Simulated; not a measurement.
# ScPt3: from the listed structure to its properties

One table from this session's results is given with a row withheld; the runs are named, their logs left out.

Computed with an electronic-structure code (DFT PBEsol, scalar-relativistic, plane waves, PAW, unless a step's input says otherwise).

### The structure to begin with

The structure is cubic, space group Pm-3m (No. 221). Conventional cell: a = 3.954 Å, b = 3.954 Å, c = 3.954 Å, α = 90.00°, β = 90.00°, γ = 90.00°. Around Sc (site symmetry m-3m) lie 12 Pt at 2.80 Å. Around Pt (site symmetry 4/mmm) lie 4 Sc at 2.80 Å and 8 Pt at 2.80 Å.

Coordinates:

```
Sc Pt
1.0
     3.95400    0.00000    0.00000
     0.00000    3.95400    0.00000
     0.00000    0.00000    3.95400
Sc Pt
1 3
Direct
  0.00000 0.00000 0.00000
  0.00000 0.50000 0.50000
  0.50000 0.00000 0.50000
  0.50000 0.50000 0.00000
```

Source of the structure: the Crystallography Open Database.

The first run:

(A quick probe on a coarse mesh, which set the mesh and smearing, is not shown.)

Contents of input.yaml:

```yaml
crystal:
  lattice:
    - [3.954, 0.0, 0.0]
    - [0.0, 3.954, 0.0]
    - [0.0, 0.0, 3.954]
  atoms:
    - { symbol: Sc, position: [0.0, 0.0, 0.0] }
    - { symbol: Pt, position: [0.0, 0.5, 0.5] }
    - { symbol: Pt, position: [0.5, 0.0, 0.5] }
    - { symbol: Pt, position: [0.5, 0.5, 0.0] }
basis:
  ecutwfc: 420
kpoints:
  mp_grid: { grid: [10, 10, 10] }
hamiltonian:
  xc: pbesol
scf:
  occupations: { method: gaussian, width: 0.1 }
output:
  forces: true
  stress: true
  eigenvalues: true
  write_density: true
  write_potential: true
  elf: true
  volumetric_format: npy
relax:
  adjacent_minimum: "off"
  f_tol: 0.005
  max_steps: 80
  cell: { stress_tol: 0.05 }
```

Started as:

```
> dft run input.yaml --threads 1 --pin off --max-ram 2560MiB --backend cpu --events-out ev --progress --plain --runs-dir out
```

Steps of the session up to this table: Full relaxation; Static run: bands, density of states and charges; The cell scaled to 0.97 of its volume; Point at V/V0 = 1.03; Volume × 0.94; Volume × 1.06.

One table of the session follows, with a row left open; its other results are not shown here.

It belongs to the step «Equation of state». 

```
volume (Å³/atom)  energy above the lowest point (meV/atom)  pressure (GPa)
          14.499                                      44.7           16.52
          14.961                                         ?               ?
          15.424                                       0.0            0.00
          15.887                                       9.4           -6.28
          16.350                                      35.5          -11.49
```

Estimate the missing values for volume (Å³/atom) = 14.961.

Worked estimate for «energy above the lowest point (meV/atom)». A straight line through the neighbours (14.499, 44.7) and (15.424, 0.0) gives 44.7 + (0.0 − 44.7) × (14.961 − 14.499) / (15.424 − 14.499) = 22.4; a parabola fitted to 3 rows on both sides gives 11.8.

The run gave: energy above the lowest point (meV/atom): 10.5; pressure (GPa): 7.52. In «energy above the lowest point (meV/atom)» the line misses by +11.9 and the parabola by +1.3.

Wall-clock times with 4 atoms in the input, where recorded: PBEsol single point (6 runs), 1.8 to 45 s each; PBEsol cell relaxation, 34 s. They ran on one thread of Arm Neoverse V1. Each time covers all that its run computed. The hosts were shared, and the program was a development build.
